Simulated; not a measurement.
# GaP (F-43m): a series of runs

Aim: see how the results for GaP move with the level of theory and the settings. Levels: BLYP, r2SCAN+rVV10, PBEsol. Tasks: band structure, projected density of states.

Everything below comes from runs of the program. Logs are shortened: lines on timing, memory, paths and dates and some standing lists are left out, and cuts for length are marked.

**Measured values to compare with.**

“Stacking defects in GaP nanowires: Electronic structure and optical properties”, 2018, arxiv:1810.01194 quotes, for a bulk crystal of GaP at 10 K: band gap 2.34 eV (indirect).

The results are compared with them further down.

### 1 Starting point

The structure is cubic, space group F-43m (No. 216). Conventional cell: a = 5.451 Å, b = 5.451 Å, c = 5.451 Å, α = 90.00°, β = 90.00°, γ = 90.00°. Ga (site symmetry -43m) has 4 P at 2.36 Å as nearest neighbours. Around P (site symmetry -43m) lie 4 Ga at 2.36 Å.

### 2 Band structure, BLYP (atoms moved at random, drawn with an rms of 0.1 Å)

The input, run.py:

```python
import json

import ase.io
import numpy as np

import dft as az

atoms = ase.io.read("POSCAR", format="vasp")

calculation = (
    az.Crystal.from_ase(atoms)
    .calculation()
    .kpoints(7, 7, 7)
    .functional("blyp")
    .pseudopotentials(kind="nc", accuracy="stringent", xc_functional="pbesol")
    .scf(extra_bands=6)
    .occupations(method="fixed")
    .band_structure(path=(((0.0, 0.0, 0.0), (0.5, 0.0, 0.5), (0.5, 0.25, 0.75), (0.375, 0.375, 0.75), (0.0, 0.0,
        0.0), (0.5, 0.5, 0.5), (0.625, 0.25, 0.625), (0.5, 0.25, 0.75), (0.5, 0.5, 0.5), (0.375, 0.375, 0.75)),
        ((0.625, 0.25, 0.625), (0.5, 0.0, 0.5))), intervals=14)
    .forces()
    .stress()
    .band_table(publish=True)
)
outcome = calculation.run(threads=2, events_out="events.jsonl")

report = outcome.report
for line in open("events.jsonl"):
    event = json.loads(line)
    if event["event"] == "scf_iter":
        d = event["data"]
        print(f"SCF {d['iter']:3d}  HF = {d['harris_foulkes_ev']:.6f} eV  dr2 = {d['dr2_ev']:.2e} eV")
    elif event["event"] in ("relax_step", "md_step"):
        d = event["data"]
        print(f"{event['event']} {d['step']:3d}  E = {d['lagrangian_ev']:.6f} eV")
np.set_printoptions(precision=5, suppress=True, linewidth=110)
print("converged:", report["converged"], "after", report["n_iterations"], "iterations")
print(f"free energy {report['free_energy_ev']:.6f} eV, Fermi level {report['fermi_energy_ev']:.4f} eV")
for key in ("band_edges_ev", "magnetization_mub", "site_moments_mub", "site_moments_nc_mub", "forces_ev_ang",
                "stress_gpa"):
    if report.get(key) is not None:
        print(key, np.array(report[key]), sep="\n")
```

The input, POSCAR:

```
GaP
1.0
    0.0000000000      2.7252500000      2.7252500000
    2.7252500000      0.0000000000      2.7252500000
    2.7252500000      2.7252500000      0.0000000000
Ga P
1 1
Direct
   -0.0195490000      0.0079710000      0.0106210000
    0.7531400000      0.7392680000      0.7698430000
```

Potentials or basis: PseudoDojo PBEsol stringent.

Launch:

```bash
$ python run.py
```

The program printed:

```text
DeckWarning: basis.ecutwfc = 1551.049016 eV, auto-derived from the records' recommended cutoffs: set by Ga (normal level)
PlacementWarning: RAYON_NUM_THREADS=2 ignored (pool sized by the plan → 2); use plan(threads=…)
SCF   1  HF = -6939.638710 eV  dr2 = 7.95e-01 eV
SCF   2  HF = -6939.472821 eV  dr2 = 9.77e-02 eV
SCF   3  HF = -6939.468739 eV  dr2 = 1.17e-02 eV
SCF   4  HF = -6939.468110 eV  dr2 = 3.28e-04 eV
SCF   5  HF = -6939.468153 eV  dr2 = 1.35e-05 eV
SCF   6  HF = -6939.468071 eV  dr2 = 1.34e-07 eV
SCF   7  HF = -6939.468071 eV  dr2 = 2.07e-09 eV
converged: True after 7 iterations
free energy -6939.468071 eV, Fermi level 8.8523 eV
band_edges_ev
[ 8.85234 10.16178]
magnetization_mub
0.0
forces_ev_ang
[[-0.23823  0.87552  0.04351]
 [ 0.23823 -0.87553 -0.04351]]
stress_gpa
[[ 6.38162  0.13182  2.62662]
 [ 0.13182  6.07895 -0.71097]
 [ 2.62662 -0.71097  6.40668]]
```

bands.tsv:

```text
# k_distance	band_0	band_1	band_2	band_3	band_4	band_5	band_6	band_7	band_8	band_9	band_10	band_11	band_12	band_13	band_14	band_15	band_16	band_17	band_18
# fermi_ev = 8.852338
# lock_threshold_ev = 1e-6
# [0, 0, 0] at k_distance = 0.000000
# [0.5, 0, 0.5] at k_distance = 1.152772
# [0.5, 0.25, 0.75] at k_distance = 1.729158
# [0.375, 0.375, 0.75] at k_distance = 2.136725
# [0, 0, 0] at k_distance = 3.359425
# [0.5, 0.5, 0.5] at k_distance = 4.357755
# [0.625, 0.25, 0.625] at k_distance = 5.063681
# [0.5, 0.25, 0.75] at k_distance = 5.471247
# [0.5, 0.5, 0.5] at k_distance = 6.286380
# [0.375, 0.375, 0.75] at k_distance = 6.992306
# [0.625, 0.25, 0.625] at k_distance = 6.992306
# [0.5, 0, 0.5] at k_distance = 7.399873
# jumps = 127
# n_points = 142
# levels_relative_to = fermi_ev
# free_energy_ev = -6939.468071
# largest_residual_norms_ev = 1.580e-3 5.355e-4 5.737e-4 5.683e-4 1.940e-3 1.950e-3 1.814e-3 2.197e-3 2.389e-3 2.828e-3 1.250e-3 1.314e-3 1.457e-3 2.150e-3 1.581e-3 1.729e-3 1.916e-3 2.529e-3 9.534e-3
0.000000	-143.550886	-94.366385	-94.359769	-94.353559	-14.955316	-14.947122	-14.927354	-14.842951	-14.842880	-12.723714	-0.549058	-0.266139	0.000000	1.474881	3.537555	3.670212	3.864174	8.747167	9.593906
0.082341	-143.550893	-94.366387	-94.359774	-94.353561	-14.955143	-14.948441	-14.926571	-14.843255	-14.842616	-12.701777	-0.609673	-0.473634	-0.080045	1.684330	3.583589	3.663674	3.943563	8.851251	9.403670
0.164682	-143.550897	-94.366391	-94.359777	-94.353564	-14.957307	-14.949489	-14.924283	-14.844180	-14.841838	-12.636257	-0.965042	-0.752274	-0.279676	2.122770	3.454955	3.910820	4.171864	8.838851	9.236385
0.247023	-143.550899	-94.366393	-94.359780	-94.353567	-14.964802	-14.946750	-14.920627	-14.845766	-14.840582	-12.527993	-1.532056	-0.981873	-0.552921	2.543810	3.309360	4.298314	4.519921	8.280240	9.701491
0.329364	-143.550893	-94.366393	-94.359779	-94.353567	-14.975122	-14.942092	-14.915764	-14.848025	-14.838911	-12.378303	-2.131731	-1.248746	-0.861477	2.646918	3.400905	4.769585	4.956120	7.759768	9.906693
0.411704	-143.550892	-94.366395	-94.359784	-94.353569	-14.986907	-14.936277	-14.909918	-14.850914	-14.836912	-12.188945	-2.741016	-1.530206	-1.178101	2.456715	3.641281	5.295582	5.455350	7.419948	10.079452
[... 119 lines left out ...]
6.941883	-143.550885	-94.366413	-94.359799	-94.353594	-15.038985	-14.897973	-14.886037	-14.859194	-14.832293	-9.861727	-6.843035	-4.134933	-2.373948	2.132026	4.875895	7.793182	7.858022	8.931657	10.126533
6.992306	-143.550887	-94.366415	-94.359800	-94.353594	-15.040535	-14.896707	-14.884860	-14.861027	-14.831129	-9.829448	-6.858381	-4.119326	-2.435767	2.066061	4.587083	7.995767	8.053710	9.067468	10.278810

6.992306	-143.550887	-94.366407	-94.359809	-94.353593	-15.042092	-14.903471	-14.872803	-14.863242	-14.831385	-9.781075	-6.940888	-4.216315	-2.345522	2.293672	4.465095	7.798779	7.968875	9.261634	10.352374
7.021418	-143.550885	-94.366407	-94.359809	-94.353591	-15.043865	-14.902282	-14.871633	-14.864853	-14.830268	-9.765968	-6.952012	-4.159933	-2.404292	2.236385	4.153216	8.002158	8.122508	9.482278	10.530011
7.050530	-143.550885	-94.366407	-94.359809	-94.353591	-15.045668	-14.901027	-14.870539	-14.866396	-14.829183	-9.757180	-6.960416	-4.088818	-2.459327	2.182372	3.840532	8.207793	8.288313	9.707443	10.707004
7.079642	-143.550885	-94.366408	-94.359810	-94.353590	-15.047477	-14.899729	-14.869532	-14.867854	-14.828136	-9.753613	-6.967072	-4.004154	-2.510478	2.131867	3.531409	8.414655	8.464285	9.934404	10.882049
7.108754	-143.550885	-94.366408	-94.359811	-94.353589	-15.049265	-14.898410	-14.869281	-14.868547	-14.827138	-9.754172	-6.972702	-3.907626	-2.557611	2.085053	3.229444	8.620728	8.649742	10.160287	11.053664
7.137866	-143.550886	-94.366410	-94.359813	-94.353587	-15.051003	-14.897098	-14.870537	-14.867722	-14.826200	-9.757807	-6.977787	-3.801431	-2.600606	2.042037	2.937918	8.822376	8.845687	10.381486	11.220159
7.166978	-143.550888	-94.366411	-94.359815	-94.353587	-15.052662	-14.895821	-14.871710	-14.866960	-14.825333	-9.763553	-6.982588	-3.688294	-2.639355	2.002816	2.660137	9.020414	9.048497	10.592905	11.379615
7.196090	-143.550887	-94.366411	-94.359815	-94.353586	-15.054210	-14.894604	-14.872773	-14.866282	-14.824543	-9.770549	-6.987199	-3.571478	-2.673764	1.967058	2.399884	9.219007	9.250737	10.786906	11.529874
7.225201	-143.550889	-94.366412	-94.359816	-94.353587	-15.055619	-14.893476	-14.873720	-14.865691	-14.823842	-9.778048	-6.991590	-3.454825	-2.703750	1.932915	2.162775	9.418560	9.447899	10.951772	11.668576
7.254313	-143.550889	-94.366412	-94.359816	-94.353586	-15.056862	-14.892460	-14.874541	-14.865189	-14.823234	-9.785413	-6.995658	-3.342752	-2.729244	1.881054	1.972373	9.616374	9.637256	11.070892	11.793365
7.283425	-143.550887	-94.366413	-94.359816	-94.353584	-15.057914	-14.891583	-14.875232	-14.864777	-14.822726	-9.792123	-6.999261	-3.240214	-2.750186	1.736696	1.908152	9.798597	9.825140	11.126479	11.902285
7.312537	-143.550887	-94.366413	-94.359817	-94.353583	-15.058754	-14.890870	-14.875784	-14.864456	-14.822326	-9.797760	-7.002251	-3.152530	-2.766528	1.588764	1.886246	9.950052	10.015927	11.111627	11.993816
7.341649	-143.550889	-94.366413	-94.359818	-94.353583	-15.059367	-14.890343	-14.876187	-14.864227	-14.822037	-9.802008	-7.004493	-3.085000	-2.778234	1.476140	1.872843	10.068137	10.195790	11.040831	12.065715
7.370761	-143.550891	-94.366414	-94.359819	-94.353584	-15.059741	-14.890018	-14.876435	-14.864090	-14.821863	-9.804645	-7.005884	-3.042290	-2.785273	1.406109	1.865143	10.144453	10.344181	10.949436	12.113548
7.399873	-143.550895	-94.366415	-94.359820	-94.353586	-15.059867	-14.889909	-14.876519	-14.864044	-14.821806	-9.805539	-7.006355	-3.027662	-2.787623	1.382348	1.862611	10.170978	10.409950	10.901183	12.130759
```

engine_input.yaml:

```text
crystal:
  lattice:
    - [0.0, 2.72525, 2.72525]
    - [2.72525, 0.0, 2.72525]
    - [2.72525, 2.72525, 0.0]
  atoms:
    - { symbol: Ga, position: [-0.019549, 0.007971, 0.010621] }
    - { symbol: P, position: [0.75314, 0.7392680000000001, 0.7698429999999999] }
kpoints:
  mp_grid:
    grid: [7, 7, 7]
  band_path:
    path:
      - [[0.0, 0.0, 0.0], [0.5, 0.0, 0.5], [0.5, 0.25, 0.75], [0.375, 0.375, 0.75], [0.0, 0.0, 0.0], [0.5, 0.5, 0.5], [0.625, 0.25, 0.625], [0.5, 0.25, 0.75], [0.5, 0.5, 0.5], [0.375, 0.375, 0.75]]
      - [[0.625, 0.25, 0.625], [0.5, 0.0, 0.5]]
    npoints: 14
hamiltonian:
  xc: blyp
  pseudopotentials:
    kind: nc
    accuracy: stringent
    xc_functional: pbesol
scf:
  n_extra_bands: 6
  occupations:
    method: fixed
output:
  forces: true
  stress: true
  eigenvalues: true
```

Run time: 43 s. Hardware: 2 threads of Arm Neoverse V2, shared host; peak memory 0.96 GiB.

What came out:

```yaml
Free_energy: -6939.4681 eV
Pressure: 6.3 GPa
Largest_force: 0.908 eV/Å
Band_gap_on_the_k_mesh: 1.31 eV, indirect (least direct gap 1.47 eV)
Band_gap_along_the_path: 1.38 eV, indirect (least direct gap 1.47 eV)
```

Forces in eV/Å, atoms in the order of the input:
```
Ga  -0.238  0.876  0.044
P    0.238 -0.876 -0.044
```

Levels at the corners of the path, in eV from the valence-band top:
```csv
point,band 9,band 10,band 11,band 12,band 13,band 14,band 15,band 16,band 17,band 18
Γ,-14.84,-12.72,-0.55,-0.27,0.00,1.47,3.54,3.67,3.86,8.75
X,-14.82,-9.81,-7.01,-3.03,-2.79,1.38,1.86,10.17,10.41,10.90
W,-14.83,-9.71,-6.84,-3.82,-3.53,4.51,4.62,5.85,6.11,11.33
K,-14.83,-9.83,-6.86,-4.12,-2.44,2.07,4.59,8.00,8.05,9.07
Γ,-14.84,-12.72,-0.55,-0.27,0.00,1.47,3.54,3.67,3.86,8.75
L,-14.83,-10.64,-7.01,-1.55,-1.14,1.50,4.30,4.93,8.32,10.62
U,-14.83,-9.78,-6.94,-4.22,-2.35,2.29,4.47,7.80,7.97,9.26
W,-14.83,-9.71,-6.84,-3.82,-3.53,4.51,4.62,5.85,6.11,11.33
L,-14.83,-10.64,-7.01,-1.55,-1.14,1.50,4.30,4.93,8.32,10.62
K,-14.83,-9.83,-6.86,-4.12,-2.44,2.07,4.59,8.00,8.05,9.07
U,-14.83,-9.78,-6.94,-4.22,-2.35,2.29,4.47,7.80,7.97,9.26
X,-14.82,-9.81,-7.01,-3.03,-2.79,1.38,1.86,10.17,10.41,10.90
```

Caveat: the potentials were made for another functional, which shifts forces and pressure.

[end of part 1 of 2]
